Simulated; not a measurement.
**TiVCN: equation of state with PBEsol**

TiVCN:

```
V Ti N C
1.0
     1.48770    0.85893    4.89541
    -1.48770    0.85893    4.89541
     0.00000   -1.71785    4.89541
V Ti N C
1 1 1 1
Direct
  0.25267 0.25267 0.25267
  0.74826 0.74826 0.74826
  0.50152 0.50152 0.50152
  0.99756 0.99756 0.99756
```

The cell comes from a database or a generator and needn't be the stable form of this composition.

```
Program             : unnamed code
Task                : equation of state
Functional          : PBEsol
Potentials or basis : all-electron LAPW, scalar-relativistic
Basis error allowed : 0.001 eV/atom
k mesh              : 10 × 10 × 10
Occupations         : fermi-dirac, width 0.05 eV
Spin                : collinear spin, ferromagnetic start
Starting moments    : [2.0, 1.0, 0.0, 0.0] μB
```

| Item | Value |
| --- | --- |
| Equilibrium volume | 9.06 Å³/atom |
| Bulk modulus at fixed shape and positions | 309 GPa |
| Pressure derivative of the bulk modulus | 4.2 |

Energy against volume, from the lowest point:
```csv
volume (Å³/atom),energy (meV/atom)
8.820,6.28
9.008,0.00
9.196,1.47
9.383,9.90
9.571,24.59
9.759,44.91
9.946,70.26
```

All runs of the series together: 8.7 min on 4 threads of Arm Neoverse V1 (shared host).

Caveat: the cell was scaled at fixed shape and fractional positions, which overstates the stiffness of a crystal with free parameters, most of all of layers and chains; the starting moments weren't kept.
